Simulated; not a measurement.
# InSe (R3m): notebook

Runs on InSe. Level: PBE. Tasks: single point, equation of state.

Program: an electronic-structure code. These are calculated values, not measurements. Logs are shortened: lines on timing, memory, paths and dates and some standing lists are left out, and cuts for length are marked.

## 1. Starting point

It takes space group R3m (No. 160, trigonal). Conventional cell: a = 4.000 Å, b = 4.000 Å, c = 25.320 Å, α = 90.00°, β = 90.00°, γ = 120.00°. In (site symmetry 3m) is surrounded by 3 Se at 2.63 Å and 1 In at 2.82 Å. In (site symmetry 3m) has 3 Se at 2.64 Å and 1 In at 2.82 Å as nearest neighbours. Around Se (site symmetry 3m) lie 3 In at 2.63 Å. Around Se (site symmetry 3m) lie 3 In at 2.64 Å.

## 2. Single point, PBE, 27.48 Å³/atom (volume scaled by 0.94)

input.yaml reads:

```yaml
crystal:
  lattice:
    - [1.9591722174, 1.1311286071, 8.2677067576]
    - [-1.9591722174, 1.1311286071, 8.2677067576]
    - [0.0, -2.2622572143, 8.2677067576]
  atoms:
    - { symbol: In, position: [0.8886, 0.8886, 0.8886] }
    - { symbol: In, position: [0.0, 0.0, 0.0] }
    - { symbol: Se, position: [0.1719, 0.1719, 0.1719] }
    - { symbol: Se, position: [0.3835, 0.3835, 0.3835] }
hamiltonian:
  xc: pbe
  pseudopotentials: { kind: nc, source: spms }
kpoints:
  mp_grid: { grid: [8, 8, 8] }
scf:
  occupations: { method: fermi_dirac, width: 0.05 }
output:
  forces: true
  stress: true
  eigenvalues: true
  write_density: true
  write_potential: true
  elf: true
  volumetric_format: npy
```

Potentials or basis: SPMS NC.

Launch:

```
$ dft run input.yaml --threads 2 --pin off --max-ram 5120MiB --backend cpu --events-out ev --progress --plain --runs-dir out
```

Log:

```text
Warning: RAYON_NUM_THREADS=2 ignored (pool sized by the plan → 2); use --threads N
basis.fft_grid_basis auto: the FFT boxes are laid along the combinations [[1, -1, 0], [0, 1, 0], [0, -1, 1]] of the cell's own vectors, 3.918, 8.572 and 3.918 Å long. The dense box has 40×80×40 points. Along the cell's own vectors, as sized, it would have 80×80×80, 4.00 times as many. Of the 6 symmetry operations that the crystal satisfies within crystal.symmetry.tolerance (time reversal apart; of a slab, those that keep its plane) the dense box along the cell's own vectors carries 6, and the one as laid loses 4 of those. basis.fft_grid_basis: typed keeps the cell's own vectors: state it where this run's energies or levels are differenced outside the engine with another run's, or held beside a run that keeps those vectors. Those combinations have planes normal to reciprocal vector 3, as the cell's own vectors have. Each planar average written beside output.write_density, output.write_potential has a row for each plane of the box: 40. The volumetric files lie along those combinations, not along the cell's own vectors: a cube or XSF file states them, and fields.json those of NumPy files.
Engine: dft, x86_64-unknown-linux-gnu
Pseudopotentials: kind: nc
Pseudopotential: In, nc, valence charge 13, recommended cutoff 544.22772491976 eV (normal), In.nc.paw
Pseudopotential: Se, nc, valence charge 16, recommended cutoff 816.3415873796399 eV (normal), Se.nc.paw
Functional definition: PBE
  parameter kappa = 0.804
  parameter beta = 0.06672455060314922
  exchange = pbe_x(kappa = kappa, mu = beta*pi^2/3)
  correlation = pbe_c(beta = beta)
Crystal: 4 atoms, lattice volume = 109.931 Å³
Basis set: ecut = 816.3415873796399 eV, 5763 PW (Γ), FFT grids on a1−a2, a2, −a2+a3, exchange–correlation on 80×160×80 points (8 copies of the dense FFT grid, shifted against one another)
Bands: 35, of which v1, the nominal top of the filled ones, is band 29 counted from 1 (28 counted from 0)
Symmetry: 6 space group operations
Space group: R3m (ITA 160), of the structure as read, at distance tolerance 4.8e-5 Å
k-points: 65 of 512 (time reversal used)
Non-local potential: In, projectors of the file, l = 0: 2, l = 1: 2, l = 2: 2
Non-local potential: Se, projectors of the file, l = 0: 2, l = 1: 2, l = 2: 2
Initial density: superposition of atomic densities (chi_scale 0.1, normalization cell, long waves kept (reshape's long-wave potential 0.76 eV rms))
Initial wavefunctions: pseudopotential atomic-orbital guess
Functional: x = pbe(κ = 0.804, μ = 0.2195149727645171), c = pbe(β = 0.06672455060314922)
SCF iter   1: F=—  HF=-9598.671138 eV  |F-HF|=—  |Δ(HF+E_count)|=         —  Δρ=5.61e-2  dr2=2.02e1  ethr=3.10e-3  ⟨swp⟩=6.3  Hψ=9085  notcnv=0
preconditioner: auto → Resta (q_TF=auto, 2.453 Å⁻¹)  ε∞=3.2  [insulator: Δε(μ)=0.235 eV  Ē_g=14.882 eV  σ=0.050 eV  W_gap=0.80  n_scr=30 (ndim 8)  ℏωp=21.8 eV  f_vac=0.020  D(μ)=0.02/eV (n_scr^D=0)  ε∞_Penn≈3.2]
SCF iter   2: F=—  HF=-9595.274757 eV  |F-HF|=—  |Δ(HF+E_count)|=    3.40e0  Δρ=2.01e-2  dr2=5.64e-1  ethr=3.10e-3  ⟨swp⟩=4.9  Hψ=6722  notcnv=0  defer=53
SCF iter   3: F=—  HF=-9595.180589 eV  |F-HF|=—  |Δ(HF+E_count)|=   9.42e-2  Δρ=1.06e-2  dr2=1.14e-1  ethr=9.72e-4  ⟨swp⟩=2.5  Hψ=3088  notcnv=0  defer=73
SCF iter   4: F=—  HF=-9595.165538 eV  |F-HF|=—  |Δ(HF+E_count)|=   1.51e-2  Δρ=1.33e-3  dr2=5.02e-3  ethr=1.97e-4  ⟨swp⟩=3.0  Hψ=4422  notcnv=0  defer=73
SCF iter   5: F=—  HF=-9595.166315 eV  |F-HF|=—  |Δ(HF+E_count)|=   7.78e-4  Δρ=4.64e-4  dr2=2.66e-4  ethr=8.66e-6  ⟨swp⟩=2.0  Hψ=2571  notcnv=0  defer=73
SCF iter   6: F=—  HF=-9595.166734 eV  |F-HF|=—  |Δ(HF+E_count)|=   4.18e-4  Δρ=1.16e-4  dr2=2.58e-5  ethr=4.58e-7  ⟨swp⟩=2.5  Hψ=3450  notcnv=0  defer=73
SCF iter   7: F=—  HF=-9595.166970 eV  |F-HF|=—  |Δ(HF+E_count)|=   2.36e-4  Δρ=2.87e-5  dr2=1.23e-6  ethr=4.45e-8  ⟨swp⟩=2.0  Hψ=3889  notcnv=0  defer=73
SCF iter   8: F=—  HF=-9595.166972 eV  |F-HF|=—  |Δ(HF+E_count)|=   1.90e-6  Δρ=1.05e-5  dr2=1.35e-7  ethr=1.72e-10  ⟨swp⟩=21.1  Hψ=22839  notcnv=0
SCF iter   9: F=-9595.166972 eV  HF=-9595.166972 eV  |F-HF|=5.81e-9  |Δ(HF+E_count)|=   2.36e-7  Δρ=2.59e-6  dr2=8.74e-9  ethr=1.72e-10  ⟨swp⟩=12.4  Hψ=17899  notcnv=0
SCF 1 converged in 9 iterations: F = -9595.166972 eV  dr2 = 8.74e-9
SCF converged after 9 iterations
Free energy (F): -9595.166972 eV
Harris-Foulkes:  -9595.166972 eV  (|F-HF|=5.81e-9)
Internal energy: -9595.166963 eV  (E = F + TS)
E sigma→0 (E₀):  -9595.166967 eV
Entropy (-TS):   -0.000009 eV (-0.002 meV/atom)
Fermi energy:    9.465256 eV
--- Per-component energies (eV) ---
  E_band       = -816.906803
  E_kinetic    = 5369.554911
  E_local      = -6576.306348  (includes V_loc(G=0)·N_el)
  E_nonlocal   = -3428.293662
  E_hartree    = 2632.577260
  E_xc         = -2116.709042
  E_vxc        = -1447.020310  (∫ρ·V_xc dr)
  E_ewald      = -5475.990082
  E_smearing   = -0.000009  (= −TS)
  E_closure    = 0.000000  (closes the sum)
  Σ components = -9595.166972   (vs F -9595.166972, Δ=0.00e0)
--- Forces (eV/Å), atoms counted from 1 ---
  atom   1  In     0.00000000    -0.00000000     0.64081687
  atom   2  In     0.00000000     0.00000000    -0.62723268
  atom   3  Se     0.00000000     0.00000000    -0.80787586
  atom   4  Se     0.00000000    -0.00000000     0.79428228
  max |Σ_I F_I| component: 9.40e-6 eV/Å
--- Stress (GPa, compression-positive) ---
        7.551877       0.000000       0.000000
        0.000000       7.551877       0.000000
        0.000000       0.000000       5.812302
  P = ⅓ Tr σ = 6.9720 GPa (69.720 kbar)
--- Band table (eV; the first three rows and the last of 65) ---
  k-point 0: bands = ["-38.5728", "-38.5728", "-38.5645", "-38.5645", "-38.5121", "-38.5121", "-38.5062", "-38.5062", "-38.4898", "-38.4846", "-5.8871", "-5.6783", "-5.6783", "-5.5837", "-5.5837", "-5.5587", "-5.5587", "-5.4235", "-5.3785", "-5.3785", "-4.7936", "-4.3120", "2.5518", "5.6781", "7.4890", "7.7732", "7.7732", "7.8750", "7.8750", "11.0067", "11.3758", "13.6268", "13.6268", "14.4503", "14.7344"]
  k-point 1: bands = ["-38.5728", "-38.5727", "-38.5645", "-38.5644", "-38.5121", "-38.5121", "-38.5062", "-38.5062", "-38.4897", "-38.4846", "-5.8971", "-5.7510", "-5.6839", "-5.6752", "-5.5704", "-5.5643", "-5.5490", "-5.4240", "-5.3798", "-5.3301", "-4.5810", "-4.1426", "2.6822", "5.3756", "6.7068", "7.3362", "7.5544", "7.6922", "7.9216", "11.4046", "12.0715", "12.9354", "13.8004", "14.0322", "14.7894"]
  k-point 2: bands = ["-38.5728", "-38.5726", "-38.5644", "-38.5643", "-38.5122", "-38.5121", "-38.5063", "-38.5062", "-38.4897", "-38.4845", "-5.9715", "-5.8347", "-5.8054", "-5.6721", "-5.5776", "-5.5388", "-5.5207", "-5.4357", "-5.3819", "-5.2675", "-4.0955", "-3.7310", "2.9253", "4.4942", "5.3919", "6.9674", "7.1231", "7.2725", "8.0497", "11.1847", "11.5248", "13.2016", "13.5438", "14.0426", "15.7026"]
  k-point 64: bands = ["-38.5728", "-38.5728", "-38.5645", "-38.5645", "-38.5121", "-38.5121", "-38.5062", "-38.5062", "-38.4898", "-38.4846", "-5.8861", "-5.6786", "-5.6786", "-5.5835", "-5.5835", "-5.5588", "-5.5588", "-5.4431", "-5.3784", "-5.3784", "-4.5952", "-4.5134", "2.9801", "4.5830", "7.6968", "7.6968", "7.9590", "7.9590", "9.1532", "9.7555", "11.3901", "13.5328", "13.5328", "14.8761", "14.8761"]
```

Run time: 19 s. Hardware: 2 threads of INTEL XEON PLATINUM 8581C at 2.30GHz (Emerald Rapids), shared host; peak memory 0.72 GiB.

What came out:

```yaml
Free_energy: -9595.1670 eV
Pressure: 7.0 GPa
Largest_force: 0.808 eV/Å
Band_gap_on_the_k_mesh: 0.60 eV, direct
```

Caveat: spin-orbit coupling is left out, which moves the levels of the heavy elements.

## 3. Single point, PBE, 28.07 Å³/atom (volume scaled by 0.96)

Changes to input.yaml since step 2:

```diff
@@ -2,5 +2,5 @@
   lattice:
-    - [1.9591722174, 1.1311286071, 8.2677067576]
-    - [-1.9591722174, 1.1311286071, 8.2677067576]
-    - [0.0, -2.2622572143, 8.2677067576]
+    - [1.9729696595, 1.139094564, 8.3259319629]
+    - [-1.9729696595, 1.139094564, 8.3259319629]
+    - [0.0, -2.278189128, 8.3259319629]
   atoms:
@@ -21,5 +21 @@
   eigenvalues: true
-  write_density: true
-  write_potential: true
-  elf: true
-  volumetric_format: npy
```

Potentials or basis: SPMS NC.

Launch:

```
$ dft run input.yaml --threads 2 --pin off --max-ram 5120MiB --backend cpu --events-out ev --progress --plain --runs-dir out
```

Run time: 12 s. Hardware: 2 threads of INTEL XEON PLATINUM 8581C at 2.30GHz (Emerald Rapids), shared host; peak memory 0.73 GiB.

Results (log left out):

```yaml
Free_energy: -9595.2577 eV
Pressure: 5.5 GPa
Largest_force: 0.618 eV/Å
Band_gap_on_the_k_mesh: 0.54 eV, direct
```

Caveat: spin-orbit coupling is left out, which moves the levels of the heavy elements.

## 4. Single point, PBE, 28.65 Å³/atom (volume scaled by 0.98)

Changes to input.yaml since step 3:

```diff
@@ -2,5 +2,5 @@
   lattice:
-    - [1.9729696595, 1.139094564, 8.3259319629]
-    - [-1.9729696595, 1.139094564, 8.3259319629]
-    - [0.0, -2.278189128, 8.3259319629]
+    - [1.9865767768, 1.1469506368, 8.3833539979]
+    - [-1.9865767768, 1.1469506368, 8.3833539979]
+    - [0.0, -2.2939012737, 8.3833539979]
   atoms:
```

Launch:

```
$ dft run input.yaml --threads 2 --pin off --max-ram 5120MiB --backend cpu --events-out ev --progress --plain --runs-dir out
```

Wall time 12 s (2 threads of INTEL XEON PLATINUM 8581C at 2.30GHz (Emerald Rapids), shared host); peak memory 0.71 GiB.

The run converged. Its results:

- Free energy: -9595.3276 eV
- Pressure: 4.1 GPa
- Largest force: 0.451 eV/Å
- Band gap on the k mesh: 0.48 eV, direct

Caveat: spin-orbit coupling is left out, which moves the levels of the heavy elements.

## 5. Single point, PBE, 29.24 Å³/atom

Changes to input.yaml since step 4:

```diff
@@ -2,5 +2,5 @@
   lattice:
-    - [1.9865767768, 1.1469506368, 8.3833539979]
-    - [-1.9865767768, 1.1469506368, 8.3833539979]
-    - [0.0, -2.2939012737, 8.3833539979]
+    - [2.0, 1.1547005384, 8.44]
+    - [-2.0, 1.1547005384, 8.44]
+    - [0.0, -2.3094010768, 8.44]
   atoms:
```

Launch:

```
$ dft run input.yaml --threads 2 --pin off --max-ram 5120MiB --backend cpu --events-out ev --progress --plain --runs-dir out
```

It took 12 s on 2 threads of INTEL XEON PLATINUM 8581C at 2.30GHz (Emerald Rapids), shared host; peak memory 0.73 GiB.

Results (log left out):

- Free energy: -9595.3790 eV
- Pressure: 2.9 GPa
- Largest force: 0.365 eV/Å
- Band gap on the k mesh: 0.42 eV, direct

Caveat: spin-orbit coupling is left out, which moves the levels of the heavy elements.

## 6. Single point, PBE, 29.82 Å³/atom (volume scaled by 1.02)

Changes to input.yaml since step 5:

```diff
@@ -2,5 +2,5 @@
   lattice:
-    - [2.0, 1.1547005384, 8.44]
-    - [-2.0, 1.1547005384, 8.44]
-    - [0.0, -2.3094010768, 8.44]
+    - [2.0132454191, 1.1623477847, 8.4958956687]
+    - [-2.0132454191, 1.1623477847, 8.4958956687]
+    - [0.0, -2.3246955694, 8.4958956687]
   atoms:
```

Potentials or basis: SPMS NC.

Launch:

```
$ dft run input.yaml --threads 2 --pin off --max-ram 5120MiB --backend cpu --events-out ev --progress --plain --runs-dir out
```

Run time: 12 s. Hardware: 2 threads of INTEL XEON PLATINUM 8581C at 2.30GHz (Emerald Rapids), shared host; peak memory 0.75 GiB.

Results (log left out):

```
Free energy            : -9595.4138 eV
Pressure               : 1.8 GPa
Largest force          : 0.284 eV/Å
Band gap on the k mesh : 0.37 eV, direct
```

Caveat: spin-orbit coupling is left out, which moves the levels of the heavy elements.

## 7. Single point, PBE, 30.41 Å³/atom (volume scaled by 1.04)

Changes to input.yaml since step 6:

```diff
@@ -2,5 +2,5 @@
   lattice:
-    - [2.0132454191, 1.1623477847, 8.4958956687]
-    - [-2.0132454191, 1.1623477847, 8.4958956687]
-    - [0.0, -2.3246955694, 8.4958956687]
+    - [2.0263188076, 1.1698957091, 8.5510653682]
+    - [-2.0263188076, 1.1698957091, 8.5510653682]
+    - [0.0, -2.3397914182, 8.5510653682]
   atoms:
@@ -21 +21,5 @@
   eigenvalues: true
+  write_density: true
+  write_potential: true
+  elf: true
+  volumetric_format: npy
```

Launch:

```
$ dft run input.yaml --threads 2 --pin off --max-ram 5120MiB --backend cpu --events-out ev --progress --plain --runs-dir out
```

Run time: 23 s. Hardware: 2 threads of INTEL XEON PLATINUM 8581C at 2.30GHz (Emerald Rapids), shared host; peak memory 0.77 GiB.

The run converged. Its results:

- Free energy: -9595.4336 eV
- Pressure: 0.9 GPa
- Largest force: 0.208 eV/Å
- Band gap on the k mesh: 0.33 eV, direct

Caveat: spin-orbit coupling is left out, which moves the levels of the heavy elements.

## 8. Single point, PBE, 30.99 Å³/atom (volume scaled by 1.06)

Changes to input.yaml since step 7:

```diff
@@ -2,5 +2,5 @@
   lattice:
-    - [2.0263188076, 1.1698957091, 8.5510653682]
-    - [-2.0263188076, 1.1698957091, 8.5510653682]
-    - [0.0, -2.3397914182, 8.5510653682]
+    - [2.0392256448, 1.177347475, 8.6055322212]
+    - [-2.0392256448, 1.177347475, 8.6055322212]
+    - [0.0, -2.35469495, 8.6055322212]
   atoms:
@@ -21,5 +21 @@
   eigenvalues: true
-  write_density: true
-  write_potential: true
-  elf: true
-  volumetric_format: npy
```

Launch:

```
$ dft run input.yaml --threads 2 --pin off --max-ram 5120MiB --backend cpu --events-out ev --progress --plain --runs-dir out
```

Wall time 16 s (2 threads of INTEL XEON PLATINUM 8581C at 2.30GHz (Emerald Rapids), shared host); peak memory 0.76 GiB.

The run converged. Its results:

```yaml
Free_energy: -9595.4399 eV
Pressure: 0.0 GPa
Largest_force: 0.159 eV/Å
Band_gap_on_the_k_mesh: 0.28 eV, direct
```

Caveat: spin-orbit coupling is left out, which moves the levels of the heavy elements.

## 9. Equation of state, PBE

Potentials or basis: SPMS NC.

This step only gathers the single runs of the series.

Results:

| Item | Value |
| --- | --- |
| Equilibrium volume | 31.00 Å³/atom (rough: see the caveat) |
| Bulk modulus at fixed shape and positions | 44 GPa (rough) |

Energy against volume, from the lowest point:
```
volume (Å³/atom)  energy (meV/atom)
          27.483              68.24
          28.068              45.57
          28.652              28.08
          29.237              15.23
          29.822               6.55
          30.406               1.60
          30.991               0.00
```

Caveat: the minimum lies near or beyond the end of the volumes run; the cell was scaled at fixed shape and fractional positions, which overstates the stiffness of a crystal with free parameters, most of all of layers and chains.
